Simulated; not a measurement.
**E(M) for GaFe3 (Pm-3m)**

```
Ga Fe
1.0
     3.70100    0.00000    0.00000
     0.00000    3.70100    0.00000
     0.00000    0.00000    3.70100
Ga Fe
1 3
Direct
  0.00000 0.00000 0.00000
  0.00000 0.50000 0.50000
  0.50000 0.00000 0.50000
  0.50000 0.50000 0.00000
```

The source of the geometry is a structure as deposited in COD; atoms and cell stay fixed.

Settings: PBE, 9×9×9 k mesh, Fermi–Dirac smearing of 0.03 eV. PAW means the program on its default frozen-core files; LAPW is all-electron LAPW. Site moments are integrated in spheres about the atoms, whose radii differ between the methods. Start moments of the first PAW run (μB): Fe2 3, Fe3 3, Fe4 3.

Each run fixes M = N↑ − N↓ with two Fermi levels; the holding field B = (E_F↑ − E_F↓)/2μB is the slope of the free energy against M over μB. Energies count from each method's free run. The held moment starts on the atoms that carry the free run's moments.

Does the cell keep a net moment when the moments are free, and how does its energy change with a held moment?

The free run ends with M = 7.04 μB per cell. 
```json
{"M (μB/cell)": "0.00", "ΔF PAW (meV/cell)": "+1809.3", "ΔF LAPW (meV/cell)": "+1825.5", "B, PAW (T)": "–", "largest site moment, PAW (μB)": "0.00", "pressure, PAW (GPa)": "-19.7"}
{"M (μB/cell)": "1.41", "ΔF PAW (meV/cell)": "+1526.6", "ΔF LAPW (meV/cell)": "–", "B, PAW (T)": "-1926", "largest site moment, PAW (μB)": "0.47", "pressure, PAW (GPa)": "-16.5"}
{"M (μB/cell)": "4.22", "ΔF PAW (meV/cell)": "+734.0", "ΔF LAPW (meV/cell)": "–", "B, PAW (T)": "-5855", "largest site moment, PAW (μB)": "1.49", "pressure, PAW (GPa)": "-14.7"}
{"M (μB/cell)": "5.63", "ΔF PAW (meV/cell)": "+297.4", "ΔF LAPW (meV/cell)": "+292.3", "B, PAW (T)": "-4902", "largest site moment, PAW (μB)": "1.96", "pressure, PAW (GPa)": "-11.2"}
{"M (μB/cell)": "6.33", "ΔF PAW (meV/cell)": "+109.9", "ΔF LAPW (meV/cell)": "–", "B, PAW (T)": "-4033", "largest site moment, PAW (μB)": "2.20", "pressure, PAW (GPa)": "-8.8"}
{"M (μB/cell)": "8.09", "ΔF PAW (meV/cell)": "+307.1", "ΔF LAPW (meV/cell)": "–", "B, PAW (T)": "+7679", "largest site moment, PAW (μB)": "2.71", "pressure, PAW (GPa)": "-0.4"}
{"M (μB/cell)": "9.15", "ΔF PAW (meV/cell)": "+973.0", "ΔF LAPW (meV/cell)": "+973.4", "B, PAW (T)": "+14288", "largest site moment, PAW (μB)": "2.98", "pressure, PAW (GPa)": "6.2"}
```

Against an unpolarised PAW run, spin polarisation gains 452.3 meV per atom; the pressure goes from -19.7 to -5.9 GPa, the usual magnetovolume effect: the magnetic state wants the larger volume.

Check μB·B = dF/dM between M = 5.63 and 6.33 μB with the PAW numbers.

ΔF/ΔM = -187.6 meV / 0.70 = -268.0 meV per μB, which is -4629 T with μB = 0.05788 meV/T. The mean of the two holding fields is -4467 T. The slope equals the mean of B over the step, so the two agree where B(M) is nearly straight between its ends, and here they lie within a tenth of each other.

Separate runs put a uniform field on the spins (g = 2):

```json
{"field (T)": "500", "M PAW (μB/cell)": "7.064", "M LAPW (μB/cell)": "7.065"}
{"field (T)": "1000", "M PAW (μB/cell)": "7.102", "M LAPW (μB/cell)": "7.102"}
```

The rows needn't lie on one branch: at M = 0 the run is unmagnetised, so slopes across such rows needn't follow B.

The runs typed with the search for lower states off end where their start leads. These are results for the start and cell typed. The real compound can order otherwise, in a larger cell, or not at all, since semilocal functionals without spin fluctuations often overstate magnetism; near a collapse of the moment, mesh and smearing move it by tens of per cent. Left out because it may lie on a higher state: PAW, total moment held at 2.81 μB.

Time and hardware: 17 timed runs behind this (inputs of 4 atoms) took 2.2 to 71 s of wall time each (median 11 s), on 2 threads of Arm Neoverse V2. Launch command: `dft run input.yaml --threads 2 --pin off --max-ram 6144MiB --backend cpu --events-out ev --progress --plain --runs-dir out`. The hosts were shared, and the program was a development build.
